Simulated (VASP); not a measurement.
# Cr: single point with PBE

The system is Cr.

```
Cr
1.0
     0.00000    1.98720    1.84000
     1.98720    0.00000    1.84000
     1.98720    1.98720    0.00000
Cr
1
Direct
  0.00000 0.00000 0.00000
```

The cell isn't the ideal one: strain +0.080 along x and y, +0.000 along z, atoms carried along.

```json
{
  "Program": "VASP 6.6.1",
  "Task": "single point",
  "Functional": "PBE",
  "Potentials or basis": "VASP PAW PBE potentials, release 64 (Cr_pv)",
  "Cutoff": "520 eV",
  "k mesh": "22 × 22 × 22",
  "Occupations": "gaussian, width 0.15 eV",
  "Spin": "no spin polarisation"
}
```

```yaml
Pressure: -31.8 GPa
Band_gap_on_the_k_mesh: none (metal or under the smearing width)
```

Stress tensor (GPa, compression positive):
```
-27.16   0.00   0.00
  0.00 -27.16   0.00
  0.00   0.00 -41.03
```

Levels at points of the mesh, in eV from the Fermi level:
```csv
k point,band 4,band 5,band 6,band 7,band 8,band 9
"(0.00, 0.00, 0.00)",-6.83,-0.53,-0.53,-0.03,0.62,1.17
"(0.50, 0.00, 0.00)",-3.23,-0.75,-0.15,0.50,1.69,1.93
"(0.50, 0.50, 0.00)",-3.15,-2.60,1.78,2.06,2.06,3.97
"(0.50, 0.00, 0.50)",-3.22,-2.45,1.77,1.85,2.19,2.36
```

It took 64 s on 1 thread of Intel(R) Xeon(R) 6975P-C (Granite Rapids) (shared host), peak memory 0.25 GiB.

Caveat: the cell as given lies far from equilibrium; so large a pressure means that the cell lies far from this level's equilibrium, or that cutoff or potentials fall short; the run has no spin polarisation. Spin polarisation is off, so any magnetic state and its effect on volume and gap are missing.
